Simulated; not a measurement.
# A point defect in Pt: Cu on a Pt site

A defect calculation: Cu on a Pt site in Pt, supercell of 27 sites.

The COD entry's cell or inner coordinates are ideal or old and differ from later refinements, so a difference from it is no clean test against experiment.

Computed with an electronic-structure code (DFT PBE, scalar-relativistic, plane waves, PAW, unless a step's input says otherwise).

**What was measured.**

From a printed reference work, textbook, for a bulk crystal of Pt at 300 K: lattice constant a 3.9239 Å.

How close the calculation comes is told below.

## (1) Starting point

The structure is cubic, space group Fm-3m (No. 225). The conventional cell has a = 3.916 Å, b = 3.916 Å, c = 3.916 Å, α = 90.00°, β = 90.00°, γ = 90.00°. Pt (site symmetry m-3m) is surrounded by 12 Pt at 2.77 Å.

As a file:

```xyz
1
Lattice="0.0000 1.9579 1.9579 1.9579 0.0000 1.9579 1.9579 1.9579 0.0000" Properties=species:S:1:pos:R:3 pbc="T T T"
Pt    0.0000    0.0000    0.0000
```

The structure comes from the Crystallography Open Database.

## (2) Quick check of gap, pressure and forces

Contents of input.yaml:

```yaml
crystal:
  lattice:
    - [0.0, 1.9579, 1.9579]
    - [1.9579, 0.0, 1.9579]
    - [1.9579, 1.9579, 0.0]
  atoms:
    - { symbol: Pt, position: [0.0, 0.0, 0.0] }
basis:
  ecutwfc: 420
kpoints:
  mp_grid: { grid: [8, 8, 8] }
hamiltonian:
  xc: pbe
scf:
  occupations: { method: gaussian, width: 0.1 }
output:
  forces: true
  stress: true
  eigenvalues: true
```

Run with:

```sh
dft run input.yaml --threads 4 --pin off --max-ram 10240MiB --backend cpu --events-out ev --progress --plain --runs-dir out
```

The log of the run, cut to the lines that bear on the results:

```text
[...]
SCF converged after 6 iterations
Free energy (F): -12522.984048 eV
[...]
E sigma→0 (E₀):  -12522.979655 eV
Entropy (-TS):   -0.008786 eV (-8.786 meV/atom)
Fermi energy:    23.480232 eV
[...]
--- Forces (eV/Å), atoms counted from 1 ---
  atom   1  Pt    -0.00000000    -0.00000000    -0.00000000
[...]
--- Stress (GPa, compression-positive) ---
       10.848644       0.000000       0.000000
       -0.000000      10.848644       0.000000
        0.000000       0.000000      10.848644
  P = ⅓ Tr σ = 10.8486 GPa (108.486 kbar)
--- Band table (eV; the first three rows and the last of 29) ---
  k-point 0: bands = ["-75.0352", "-29.0214", "-29.0214", "-29.0214", "13.2619", "19.6884", "19.6884", "19.6884", "21.8608", "21.8608", "38.1555", "43.1199", "43.1199"]
[...]
```

Wall time 3.9 s (4 threads of Intel Xeon Platinum 8259CL at 2.50GHz (Skylake/Cascade Lake), shared host); peak memory 0.33 GiB.

From the probe: pressure 10.8 GPa, largest force 0.00 eV/Å, gap on this mesh none (metal). With stress or forces this large, a rough relaxation on a coarse mesh goes ahead of the careful one.

## (3) Coarse relaxation

input.yaml, as its differences from that of step 2:

```diff
@@ -19 +19,6 @@
   eigenvalues: true
+relax:
+  adjacent_minimum: "off"
+  f_tol: 0.05
+  max_steps: 80
+  cell: { stress_tol: 0.5 }
```

Run with:

```sh
dft run input.yaml --threads 4 --pin off --max-ram 10240MiB --backend cpu --events-out ev --progress --plain --runs-dir out
```

The log of the run:

```text
Warning: RAYON_NUM_THREADS=4 ignored (pool sized by the plan → 4); use --threads N
Engine: dft, x86_64-unknown-linux-gnu
Pseudopotentials: kind: paw
Pseudopotential: Pt, paw, valence charge 18, recommended cutoff 420 eV (normal), Pt.paw
Functional definition: PBE
  parameter kappa = 0.804
  parameter beta = 0.06672455060314922
  exchange = pbe_x(kappa = kappa, mu = beta*pi^2/3)
  correlation = pbe_c(beta = beta)
Crystal: 1 atoms, lattice volume = 15.011 Å³
Basis set: ecut = 420 eV, 283 PW (Γ), exchange–correlation on 40×40×40 points (8 copies of the dense FFT grid, shifted against one another)
Bands: 13, of which v1, the nominal top of the filled ones, is band 9 counted from 1 (8 counted from 0)
Symmetry: 48 space group operations
Space group: Fm-3m (ITA 225), of the structure as read, at distance tolerance 2.5e-5 Å
k-points: 29 of 512
Non-local potential: Pt, projectors of the file, l = 0: 3, l = 1: 2, l = 2: 2, l = 3: 1
PAW form: soft (Blöchl's): semilocal exchange-correlation on the pseudo side does not see the compensation charge
PAW one-centre angular grid: Pt, 590 points (default); XC on 64 Gauss nodes
Initial density: superposition of atomic densities (neutral atoms: chi_scale 0, normalization atom), corrected by the library's trained network
Initial wavefunctions: pseudopotential atomic-orbital guess
Functional: x = pbe(κ = 0.804, μ = 0.2195149727645171), c = pbe(β = 0.06672455060314922)
SCF iter   1: F=—  HF=-12522.984234 eV  |F-HF|=—  |Δ(HF+E_count)|=         —  Δρ=4.31e-3  dr2=1.66e-3  ethr=1.77e-3  ⟨swp⟩=5.0  Hψ=2077  notcnv=0
preconditioner: auto → none  [metal: Δε(μ)=0.037 eV  Ē_g=14.277 eV  σ=0.100 eV  W_gap=0.20  n_scr=8 (ndim 8)  ℏωp=30.3 eV  f_vac=0.000  D(μ)=1.74/eV (n_scr^D=26)  sad-step TF]
SCF iter   2: F=—  HF=-12522.983970 eV  |F-HF|=—  |Δ(HF+E_count)|=   2.65e-4  Δρ=2.32e-3  dr2=4.53e-4  ethr=9.24e-6  ⟨swp⟩=1.6  Hψ=666  notcnv=0
SCF iter   3: F=—  HF=-12522.984042 eV  |F-HF|=—  |Δ(HF+E_count)|=   7.19e-5  Δρ=2.49e-4  dr2=5.71e-6  ethr=2.52e-6  ⟨swp⟩=2.0  Hψ=524  notcnv=0
SCF iter   4: F=—  HF=-12522.984048 eV  |F-HF|=—  |Δ(HF+E_count)|=   6.11e-6  Δρ=6.29e-5  dr2=2.31e-7  ethr=3.17e-8  ⟨swp⟩=2.3  Hψ=586  notcnv=0
iter 5 did not close the SCF: its close was put off for the readings that it lacked (scf_convergence_deferred on its scf_iter line)
SCF iter   5: F=-12522.984048 eV  HF=-12522.984048 eV  |F-HF|=1.78e-9  |Δ(HF+E_count)|=   1.74e-7  Δρ=8.27e-6  dr2=6.86e-9  ethr=1.28e-9  ⟨swp⟩=2.1  Hψ=488  notcnv=0
SCF iter   6: F=-12522.984048 eV  HF=-12522.984048 eV  |F-HF|=1.82e-12  |Δ(HF+E_count)|=  5.33e-10  Δρ=5.82e-7  dr2=2.80e-11  ethr=3.81e-11  ⟨swp⟩=2.3  Hψ=1191  notcnv=0
SCF 1 converged in 6 iterations: F = -12522.984048 eV  dr2 = 2.80e-11
relax step   1: F+E_penalty+E_count = -12522.98404797 eV  Δ(F+E_penalty+E_count) = +0.000e0 eV  max|allowed force component| = 0.000e0 eV/Å  Δτ_max = 0.0000 Å  P = +10.849 GPa  Ω = 15.011 Å³  (6 SCF iters, dr2 threshold 1.00e-7 eV, accepted)
Crystal: 1 atoms, lattice volume = 16.633 Å³
Basis set: ecut = 420 eV, 331 PW (Γ), exchange–correlation on 40×40×40 points (8 copies of the dense FFT grid, shifted against one another)
Initial density: handed on by an earlier stage of this run
Initial wavefunctions: those handed on with the density
iter 1 solved again at ethr=5.19e-5 eV; its pass at ethr=3.10e-3 eV (dr2=9.34e-3 eV) is discarded
SCF iter   1: F=—  HF=-12522.958403 eV  |F-HF|=—  |Δ(HF+E_count)|=         —  Δρ=8.38e-3  dr2=9.53e-3  ethr=5.19e-5  ⟨swp⟩=1.0  Hψ=2588  notcnv=0
preconditioner: auto → none  [insulator: Δε(μ)=0.136 eV  Ē_g=13.100 eV  σ=0.100 eV  W_gap=0.53  n_scr=8 (ndim 8)  ℏωp=28.8 eV  f_vac=0.000  D(μ)=2.37/eV (n_scr^D=26)  ε∞_Penn≈5.8]
SCF iter   2: F=—  HF=-12522.956738 eV  |F-HF|=—  |Δ(HF+E_count)|=   1.67e-3  Δρ=4.07e-3  dr2=1.23e-3  ethr=5.19e-5  ⟨swp⟩=2.0  Hψ=510  notcnv=0
SCF iter   3: F=—  HF=-12522.956554 eV  |F-HF|=—  |Δ(HF+E_count)|=   1.84e-4  Δρ=1.76e-3  dr2=2.03e-4  ethr=6.81e-6  ⟨swp⟩=2.7  Hψ=618  notcnv=0
SCF iter   4: F=—  HF=-12522.956572 eV  |F-HF|=—  |Δ(HF+E_count)|=   1.79e-5  Δρ=5.06e-4  dr2=1.60e-5  ethr=1.13e-6  ⟨swp⟩=1.0  Hψ=377  notcnv=0
SCF iter   5: F=—  HF=-12522.956573 eV  |F-HF|=—  |Δ(HF+E_count)|=   1.27e-6  Δρ=6.45e-5  dr2=2.62e-7  ethr=8.89e-8  ⟨swp⟩=1.6  Hψ=463  notcnv=0
SCF iter   6: F=-12522.956573 eV  HF=-12522.956573 eV  |F-HF|=8.13e-10  |Δ(HF+E_count)|=   1.12e-7  Δρ=5.22e-6  dr2=1.39e-9  ethr=5.56e-10  ⟨swp⟩=4.5  Hψ=1350  notcnv=0
SCF 2 converged in 6 iterations: F = -12522.956573 eV  dr2 = 1.39e-9
relax step   2: F+E_penalty+E_count = -12522.95657306 eV  Δ(F+E_penalty+E_count) = +2.747e-2 eV  max|allowed force component| = 0.000e0 eV/Å  Δτ_max = 0.0000 Å  P = -13.281 GPa  Ω = 16.633 Å³  energy of the carried Pulay correction = -7.725e-4 eV  (6 SCF iters, dr2 threshold 1.00e-7 eV, rejected (line search))
Crystal: 1 atoms, lattice volume = 15.699 Å³
iter 1 solved again at ethr=1.59e-5 eV; its pass at ethr=3.10e-3 eV (dr2=2.86e-3 eV) is discarded
SCF iter   1: F=—  HF=-12523.003285 eV  |F-HF|=—  |Δ(HF+E_count)|=         —  Δρ=4.75e-3  dr2=2.84e-3  ethr=1.59e-5  ⟨swp⟩=1.0  Hψ=2656  notcnv=0
preconditioner: auto → none  [metal: Δε(μ)=0.133 eV  Ē_g=13.688 eV  σ=0.100 eV  W_gap=0.50  n_scr=8 (ndim 8)  ℏωp=29.6 eV  f_vac=0.000  D(μ)=1.90/eV (n_scr^D=26)]
SCF iter   2: F=—  HF=-12523.002617 eV  |F-HF|=—  |Δ(HF+E_count)|=   6.68e-4  Δρ=2.10e-3  dr2=2.41e-4  ethr=1.58e-5  ⟨swp⟩=2.0  Hψ=511  notcnv=0
SCF iter   3: F=—  HF=-12523.002591 eV  |F-HF|=—  |Δ(HF+E_count)|=   2.63e-5  Δρ=8.69e-4  dr2=4.38e-5  ethr=1.34e-6  ⟨swp⟩=2.2  Hψ=651  notcnv=0
SCF iter   4: F=—  HF=-12523.002594 eV  |F-HF|=—  |Δ(HF+E_count)|=   2.80e-6  Δρ=5.12e-5  dr2=1.09e-7  ethr=2.43e-7  ⟨swp⟩=1.0  Hψ=379  notcnv=0
SCF iter   5: F=—  HF=-12523.002590 eV  |F-HF|=—  |Δ(HF+E_count)|=   3.68e-6  Δρ=1.02e-5  dr2=5.17e-9  ethr=6.08e-10  ⟨swp⟩=2.1  Hψ=625  notcnv=0
SCF iter   6: F=-12523.002590 eV  HF=-12523.002590 eV  |F-HF|=2.55e-11  |Δ(HF+E_count)|=   1.91e-9  Δρ=1.39e-6  dr2=8.33e-11  ethr=5.56e-12  ⟨swp⟩=4.0  Hψ=1245  notcnv=0
SCF 3 converged in 6 iterations: F = -12523.002590 eV  dr2 = 8.33e-11
relax step   3: F+E_penalty+E_count = -12523.00259024 eV  Δ(F+E_penalty+E_count) = -1.854e-2 eV  max|allowed force component| = 0.000e0 eV/Å  Δτ_max = 0.0000 Å  P = -1.480 GPa  Ω = 15.699 Å³  energy of the carried Pulay correction = -3.377e-4 eV  (6 SCF iters, accepted)
Crystal: 1 atoms, lattice volume = 15.613 Å³
Basis set: ecut = 420 eV, 307 PW (Γ), exchange–correlation on 40×40×40 points (8 copies of the dense FFT grid, shifted against one another)
iter 1 solved again at ethr=7.85e-8 eV; its pass at ethr=3.10e-3 eV (dr2=1.41e-5 eV) is discarded
SCF iter   1: F=—  HF=-12523.003068 eV  |F-HF|=—  |Δ(HF+E_count)|=         —  Δρ=3.94e-4  dr2=1.69e-5  ethr=7.85e-8  ⟨swp⟩=2.0  Hψ=2408  notcnv=0
preconditioner: auto → none  [insulator: Δε(μ)=0.137 eV  Ē_g=13.761 eV  σ=0.100 eV  W_gap=0.51  n_scr=8 (ndim 8)  ℏωp=29.7 eV  f_vac=0.000  D(μ)=1.89/eV (n_scr^D=26)  ε∞_Penn≈5.7]
SCF iter   2: F=—  HF=-12523.003064 eV  |F-HF|=—  |Δ(HF+E_count)|=   3.44e-6  Δρ=1.88e-4  dr2=1.84e-6  ethr=7.85e-8  ⟨swp⟩=2.1  Hψ=524  notcnv=0
SCF iter   3: F=—  HF=-12523.003064 eV  |F-HF|=—  |Δ(HF+E_count)|=   3.83e-8  Δρ=7.48e-5  dr2=3.24e-7  ethr=1.02e-8  ⟨swp⟩=2.1  Hψ=645  notcnv=0
SCF iter   4: F=-12523.003064 eV  HF=-12523.003064 eV  |F-HF|=5.95e-10  |Δ(HF+E_count)|=   5.00e-8  Δρ=4.70e-6  dr2=8.08e-10  ethr=5.56e-10  ⟨swp⟩=4.0  Hψ=1107  notcnv=0
SCF 4 converged in 4 iterations: F = -12523.003064 eV  dr2 = 8.08e-10
relax step   4: F+E_penalty+E_count = -12523.00306418 eV  Δ(F+E_penalty+E_count) = -4.739e-4 eV  max|allowed force component| = 0.000e0 eV/Å  Δτ_max = 0.0000 Å  P = -0.125 GPa  Ω = 15.613 Å³  energy of the carried Pulay correction = -2.964e-4 eV  (4 SCF iters, dr2 threshold 1.00e-7 eV, accepted)
Initial wavefunctions: pseudopotential atomic-orbital guess (no wavefunctions were taken with the density)
iter 1 solved again at ethr=9.00e-9 eV; its pass at ethr=3.10e-3 eV (dr2=1.62e-6 eV) is discarded
SCF iter   1: F=—  HF=-12523.003327 eV  |F-HF|=—  |Δ(HF+E_count)|=         —  Δρ=1.13e-4  dr2=3.30e-7  ethr=9.00e-9  ⟨swp⟩=2.9  Hψ=3033  notcnv=0
preconditioner: auto → none  [insulator: Δε(μ)=0.137 eV  Ē_g=13.762 eV  σ=0.100 eV  W_gap=0.51  n_scr=8 (ndim 8)  ℏωp=29.7 eV  f_vac=0.000  D(μ)=1.89/eV (n_scr^D=26)  ε∞_Penn≈5.7]
SCF iter   2: F=—  HF=-12523.003327 eV  |F-HF|=—  |Δ(HF+E_count)|=   1.04e-7  Δρ=5.23e-5  dr2=6.20e-8  ethr=1.83e-9  ⟨swp⟩=2.1  Hψ=640  notcnv=0
SCF iter   3: F=—  HF=-12523.003327 eV  |F-HF|=—  |Δ(HF+E_count)|=   8.32e-8  Δρ=8.63e-6  dr2=6.85e-9  ethr=3.45e-10  ⟨swp⟩=2.6  Hψ=562  notcnv=0
SCF iter   4: F=-12523.003327 eV  HF=-12523.003327 eV  |F-HF|=3.82e-10  |Δ(HF+E_count)|=  5.13e-10  Δρ=2.49e-6  dr2=1.92e-10  ethr=5.56e-12  ⟨swp⟩=4.4  Hψ=1414  notcnv=0
SCF 5 converged in 4 iterations: F = -12523.003327 eV  dr2 = 1.92e-10
relax step   5: F+E_penalty+E_count = -12523.00332725 eV  Δ(F+E_penalty+E_count) = -2.631e-4 eV  max|allowed force component| = 0.000e0 eV/Å  Δτ_max = 0.0000 Å  P = -0.143 GPa  Ω = 15.613 Å³  stress off target by 1.43e-1 GPa  SCF on the basis re-selected at this cell (its energy is not comparable with the rows above)  (4 SCF iters)
basis re-selected at this cell: Δ(F+E_penalty+E_count) = -2.631e-4 eV, ΔP = -0.018 GPa vs the last step (what re-selecting the basis moved, of the pressure what is left beyond the Pulay correction that the steps carried, after the strain that the cell walked since its last selection, with what the two solves' SCF thresholds leave and, on support functions, any second-order correction that the steps lacked; it is no measure of the basis error at this ecutwfc). This SCF's stress stands 1.43e-1 GPa from its target on what of the cell is left free (relax.cell.stress_tol is 5.00e-1 GPa) and its largest allowed force component is 0.00e0 eV/Å (relax.f_tol is 5.00e-2 eV/Å): within both
SCF converged after 4 iterations
Free energy (F): -12523.003327 eV
Harris-Foulkes:  -12523.003327 eV  (|F-HF|=3.82e-10)
Internal energy: -12522.993853 eV  (E = F + TS)
E sigma→0 (E₀):  -12522.998590 eV
Entropy (-TS):   -0.009474 eV (-9.474 meV/atom)
Fermi energy:    22.271771 eV
--- Per-component energies (eV) ---
  E_band       = -145.163083
  E_kinetic    = 636.755808
  E_local      = -1505.700752  (includes V_loc(G=0)·N_el)
  E_nonlocal   = 199.609426
  E_hartree    = 557.487488
  E_xc         = -261.609226
  E_vxc        = -302.615965  (∫ρ·V_xc dr)
  E_paw        = -9453.808188  (= ΣΔE_a)
  E_vpaw       = -288.186642  (= ΣTr[D̂ρ^β])
  E_aug_tail   = 0.000199  (compensation charges beyond the density's cutoff)
  E_ewald      = -2695.728607
  E_smearing   = -0.009474  (= −TS)
  E_closure    = -0.000000  (closes the sum)
  Σ components = -12523.003327   (vs F -12523.003327, Δ=0.00e0)
--- Forces (eV/Å), atoms counted from 1 ---
  atom   1  Pt     0.00000000     0.00000000     0.00000000
  max |Σ_I F_I| component: 1.07e-31 eV/Å
--- Stress (GPa, compression-positive) ---
       -0.142711      -0.000000      -0.000000
       -0.000000      -0.142711      -0.000000
       -0.000000      -0.000000      -0.142711
  P = ⅓ Tr σ = -0.1427 GPa (-1.427 kbar)
--- Band table (eV; the first three rows and the last of 29) ---
  k-point 0: bands = ["-76.0992", "-30.1083", "-30.1083", "-30.1083", "12.4916", "18.7198", "18.7198", "18.7198", "20.7552", "20.7552", "37.0490", "41.7958", "41.7958"]
  k-point 1: bands = ["-76.0951", "-30.1702", "-30.1172", "-30.1172", "13.0844", "18.4940", "18.9287", "18.9287", "20.6629", "20.6629", "37.8708", "39.3503", "42.6658"]
  k-point 2: bands = ["-76.0853", "-30.3178", "-30.1388", "-30.1388", "14.4856", "18.3984", "19.0756", "19.0756", "20.9312", "20.9312", "35.4303", "38.6216", "44.5166"]
  k-point 28: bands = ["-76.0620", "-30.3842", "-30.3842", "-30.2682", "16.9569", "18.0010", "18.0010", "20.4215", "22.7673", "29.2164", "30.4374", "30.4374", "34.0729"]
--- Relaxed structure (4 steps of the walk, 3 accepted, 1 SCFs on fresh bases) ---
  F+E_penalty+E_count = -12523.00332725 eV   max|allowed force component| = 0.000e0 eV/Å   (the final SCF, on the basis selected at the relaxed cell)
  cell:  # Å, volume = 15.6132 Å³
    - [8.152595252632945e-34, 1.983749940053034, 1.983749940053034]
    - [1.983749940053034, -5.35014063454037e-34, 1.983749940053034]
    - [1.983749940053034, 1.983749940053034, -1.2738430082238973e-34]
  atoms:
    - { symbol: Pt, position: [0.0, 0.0, 0.0] }
```

Wall time 1.3 s (4 threads of Intel Xeon Platinum 8259CL at 2.50GHz (Skylake/Cascade Lake), shared host); peak memory 0.34 GiB.

Step by step:

| step | energy from step 1 (eV/cell) | largest force component (eV/Å) | pressure (GPa) | volume (Å³) |
| --- | --- | --- | --- | --- |
| 1 | 0.0000 | 0.0000 | 10.85 | 15.01 |
| 2 | 0.0275 | 0.0000 | -13.28 | 16.63 |
| 3 | -0.0185 | 0.0000 | -1.48 | 15.70 |
| 4 | -0.0190 | 0.0000 | -0.12 | 15.61 |
| 5 | -0.0193 | 0.0000 | -0.14 | 15.61 |

Step 1 is the start. Step 5 repeats the geometry before it on a plane-wave basis chosen anew for that cell, so its energy need not be comparable with the rows above. Step 2 was tried and not accepted.

Lengths and angles in the start's conventional setting:

|  | before | after | change |
| --- | --- | --- | --- |
| a (Å) | 3.916 | 3.967 | +1.3 % |
| b (Å) | 3.916 | 3.967 | +1.3 % |
| c (Å) | 3.916 | 3.967 | +1.3 % |
| volume (Å³/atom) | 15.01 | 15.61 | +4.0 % |
| shortest distance (Å) | 2.769 | 2.805 | +1.3 % |
| space group (0.01 Å) | Fm-3m | Fm-3m | same |

Forces and stress were held to the start's 48 operations: a distortion of lower symmetry was not tested.

(Continued in part 2 of 3.)
